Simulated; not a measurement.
Computed with an electronic-structure code, DFT PBE, scalar-relativistic, plane waves, PAW.

Structure of KHg2:

```
K Hg
1.0
    -2.68816    4.08758    4.67328
     2.68816   -4.08758    4.67328
     2.68816    4.08758   -4.67328
K Hg
2 4
Direct
  0.29607 0.54607 0.75000
  0.70393 0.45393 0.25000
  0.11165 0.16366 0.94799
  0.71567 0.16366 0.55201
  0.28433 0.83634 0.44799
  0.88835 0.83634 0.05201
```

Plane waves to 420 eV, a k mesh through Γ of 8×8×8 on the computed 6-atom cell and Gaussian smearing (0.10 eV); no spin polarisation.

Levels along Γ–X–F2 | Σ0–Γ–Y0 | U0–X | Γ–R–W–S–Γ–T–W, in eV from the Fermi level, sorted by energy at each point. Points in fractions of the primitive reciprocal vectors: Γ (0.000 0.000 0.000), X (0.500 0.500 -0.500), F2 (0.333 0.667 -0.333), Σ0 (-0.333 0.333 0.333), Y0 (0.441 -0.441 0.441), U0 (0.559 0.441 -0.441), R (0.000 0.500 0.000), W (0.250 0.250 0.250), S (0.500 0.000 0.000), T (0.000 0.000 0.500).
```
point k (1/Å, with 2π) band 46  band 47  band 48  band 49  band 50  band 51  band 52
    Γ             0.000    -3.90    -2.83    -1.50    -0.19     0.93     0.94     1.11
    -             0.096    -4.03    -2.63    -1.70    -0.16     0.83     0.89     0.99
    -             0.192    -4.26    -2.17    -2.15    -0.32     0.76     0.92     1.14
    -             0.288    -4.48    -2.68    -1.61    -0.64     0.59     1.21     1.39
    -             0.384    -4.65    -3.21    -0.98    -0.94     0.43     1.33     1.72
    -             0.480    -4.77    -3.71    -1.19    -0.35     0.29     1.24     2.13
    -             0.576    -4.83    -4.13    -1.34     0.19     0.20     1.13     2.56
    X             0.672    -4.86    -4.32    -1.39     0.16     0.42     1.09     2.78
    -             0.728    -4.85    -4.32    -1.38    -0.03     0.35     1.31     2.69
    -             0.784    -4.83    -4.33    -1.33    -0.37     0.14     1.75     2.47
    -             0.840    -4.79    -4.34    -1.25    -0.71    -0.15     2.21     2.24
    -             0.896    -4.74    -4.37    -1.14    -1.00    -0.50     1.94     2.54
    -             0.952    -4.67    -4.43    -1.22    -1.01    -0.86     1.68     2.31
    -             1.007    -4.58    -4.53    -1.35    -1.22    -0.86     1.42     2.05
   F2             1.063    -4.68    -4.48    -1.57    -1.40    -0.68     1.19     1.80
   Σ0             1.063    -4.68    -4.48    -1.57    -1.40    -0.68     1.19     1.80
    -             1.174    -4.48    -4.23    -2.22    -1.25    -0.30     0.78     1.33
    -             1.285    -4.00    -3.93    -2.77    -0.88     0.08     0.49     0.91
    -             1.397    -3.60    -3.44    -3.21    -0.39     0.34     0.38     0.56
    -             1.508    -3.53    -3.29    -2.83     0.06     0.35     0.37     0.54
    -             1.619    -3.74    -3.04    -2.21    -0.02     0.51     0.61     0.74
    -             1.730    -3.86    -2.88    -1.71    -0.15     0.72     0.78     1.07
    Γ             1.841    -3.90    -2.83    -1.50    -0.19     0.93     0.94     1.11
    -             1.938    -3.96    -2.95    -1.38    -0.07     0.77     1.13     1.21
    -             2.035    -4.12    -3.22    -1.12     0.28     0.62     1.33     1.35
    -             2.132    -4.32    -3.52    -0.84     0.49     0.63     1.38     1.61
    -             2.228    -4.51    -3.79    -0.54     0.36     0.38     1.58     1.79
    -             2.325    -4.67    -4.02    -0.29    -0.24     0.29     1.51     1.99
    -             2.422    -4.78    -4.19    -0.87     0.07     0.22     1.30     2.36
   Y0             2.519    -4.84    -4.29    -1.26     0.18     0.32     1.15     2.66
   U0             2.519    -4.84    -4.29    -1.26     0.18     0.32     1.15     2.66
    -             2.532    -4.84    -4.30    -1.30     0.17     0.35     1.13     2.69
    -             2.545    -4.85    -4.31    -1.32     0.17     0.37     1.12     2.72
    -             2.558    -4.85    -4.31    -1.35     0.17     0.39     1.11     2.74
    -             2.571    -4.85    -4.32    -1.37     0.17     0.40     1.10     2.76
    -             2.584    -4.85    -4.32    -1.38     0.16     0.41     1.10     2.77
    -             2.597    -4.86    -4.32    -1.39     0.16     0.42     1.09     2.78
    X             2.610    -4.86    -4.32    -1.39     0.16     0.42     1.09     2.78
    Γ             2.610    -3.90    -2.83    -1.50    -0.19     0.93     0.94     1.11
    -             2.706    -3.92    -2.80    -1.67    -0.17     0.76     0.85     1.05
    -             2.802    -3.95    -2.74    -2.08    -0.19     0.69     0.70     0.92
    -             2.898    -3.98    -2.69    -2.59    -0.27     0.57     0.58     0.94
    -             2.995    -4.00    -3.14    -2.67    -0.33     0.35     0.58     1.01
    -             3.091    -3.99    -3.69    -2.69    -0.33     0.15     0.71     1.01
    -             3.187    -4.19    -3.97    -2.72    -0.28    -0.01     0.90     0.97
    R             3.284    -4.46    -3.97    -2.73    -0.23    -0.09     0.96     1.00
    -             3.338    -4.47    -3.96    -2.76    -0.20    -0.07     0.98     0.99
    -             3.393    -4.51    -3.94    -2.84    -0.08    -0.02     0.94     1.10
    -             3.448    -4.56    -3.90    -2.95     0.05     0.09     0.87     1.26
    -             3.503    -4.63    -3.83    -3.09     0.14     0.31     0.79     1.44
    -             3.558    -4.72    -3.75    -3.23     0.23     0.52     0.76     1.54
    -             3.613    -4.80    -3.64    -3.38     0.33     0.52     0.93     1.43
    W             3.668    -4.88    -3.52    -3.52     0.43     0.43     1.20     1.20
    -             3.751    -4.70    -3.65    -3.24     0.29     0.47     1.12     1.38
    -             3.835    -4.70    -3.54    -2.90     0.14     0.44     1.04     1.62
    -             3.918    -4.81    -3.26    -2.57     0.05     0.44     0.89     1.78
    -             4.002    -4.95    -2.94    -2.28     0.05     0.56     0.74     1.80
    -             4.085    -5.06    -2.68    -2.07     0.18     0.61     0.83     1.74
    -             4.169    -5.12    -2.51    -1.95     0.41     0.54     1.21     1.60
    S             4.252    -5.15    -2.46    -1.92     0.51     0.56     1.48     1.50
    -             4.325    -5.06    -2.49    -1.88     0.45     0.56     1.48     1.58
    -             4.398    -4.85    -2.56    -1.80     0.33     0.59     1.43     1.77
    -             4.471    -4.60    -2.65    -1.70     0.21     0.63     1.35     1.49
    -             4.544    -4.34    -2.72    -1.62     0.11     0.68     1.15     1.26
    -             4.617    -4.12    -2.78    -1.55    -0.01     0.75     0.96     1.15
    -             4.690    -3.96    -2.81    -1.51    -0.14     0.84     0.98     1.04
    Γ             4.763    -3.90    -2.83    -1.50    -0.19     0.93     0.94     1.11
    -             4.863    -3.90    -2.90    -1.58    -0.13     0.72     0.90     1.14
    -             4.963    -3.89    -3.10    -1.80     0.06     0.48     0.86     0.98
    -             5.062    -3.86    -3.39    -2.10     0.18     0.32     0.77     0.94
    -             5.162    -3.80    -3.75    -2.42    -0.11     0.30     0.86     1.08
    -             5.262    -4.14    -3.68    -2.73    -0.32     0.03     1.19     1.22
    -             5.362    -4.56    -3.51    -3.02    -0.41    -0.21     1.34     1.41
    T             5.462    -4.98    -3.29    -3.29    -0.37    -0.37     1.43     1.43
    -             5.510    -4.98    -3.30    -3.30    -0.34    -0.34     1.42     1.42
    -             5.558    -4.97    -3.33    -3.33    -0.26    -0.26     1.42     1.42
    -             5.606    -4.95    -3.38    -3.38    -0.13    -0.13     1.40     1.40
    -             5.654    -4.92    -3.43    -3.43     0.04     0.04     1.37     1.37
    -             5.702    -4.91    -3.47    -3.47     0.21     0.21     1.31     1.31
    -             5.750    -4.89    -3.50    -3.50     0.36     0.36     1.24     1.24
    W             5.798    -4.88    -3.52    -3.52     0.43     0.43     1.20     1.20
```

Spin-orbit coupling is left out, which matters for the bands of heavy elements.

Cost: 1 run of about 4.6 core-minutes, on Arm Neoverse V2 (shared hosts).